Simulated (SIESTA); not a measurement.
# MgTe under changes of volume

One of the cells (26.386 Å³/atom); the others are scaled copies at fixed shape and fractional positions:

```
CELL_PARAMETERS angstrom
4.21429 0.00000 0.00000
-2.10715 3.64969 0.00000
0.00000 0.00000 6.86211
ATOMIC_POSITIONS crystal
Te 0.66667 0.33333 0.75000
Te 0.33333 0.66667 0.25000
Mg 0.00000 0.00000 0.00000
Mg 0.00000 0.00000 0.50000
```

The cell comes from a database or a generator and needn't be the stable form of this composition.

| Property | Result |
| --- | --- |
| Program | SIESTA 5.4.2 |
| Functional | LDA |
| Potentials or basis | PseudoDojo 0.4 standard (LDA files) |
| Basis | DZP (energy shift 0.003 Ry; two zetas on semicore shells) |
| Grid cutoff | 800 Ry |
| Energy shift | 0.003 Ry |
| k mesh | 7 × 7 × 4 |
| Occupations | fermi-dirac, width 0.05 eV |
| Spin | no spin polarisation |

```csv
volume (Å³/atom),energy over the lowest point (meV/atom),pressure (GPa)
24.803,?,?
25.331,0.74,0.8
25.859,0.00,-0.3
26.386,2.78,-1.3
26.914,8.72,-2.3
27.442,17.48,-3.1
27.969,28.75,-3.8
```

Q: What does the run at 24.803 Å³/atom give?

A: Energy over the lowest point 5.40 meV/atom; pressure 2.0 GPa.

Worked out: A Birch-Murnaghan fit of order 3 (a polynomial in V^(-2/3)) to the other rows has its minimum at 25.70 Å³/atom with B0 = V·E''(V) = 54 GPa and B' = 4.4 at fixed shape and positions, which overstates the stiffness. It gives 5.42 meV/atom at 24.803 Å³/atom, against the run's 5.40, and -dE/dV = 2.1 GPa, against 2.0.

Energies are extrapolated to zero smearing.

Caveats: the basis of atomic orbitals isn't converged, which shifts pressures, moduli and gaps.

Time and hardware: 7 timed runs behind this (LDA single point; inputs of 4 atoms) needed 35 to 44 s of wall time each (median 37 s), on one thread of Intel Xeon 6975P-C (Granite Rapids). Launch command of the longest: `siesta MgTe.fdf > MgTe.out 2>&1`. The hosts were shared with other jobs.
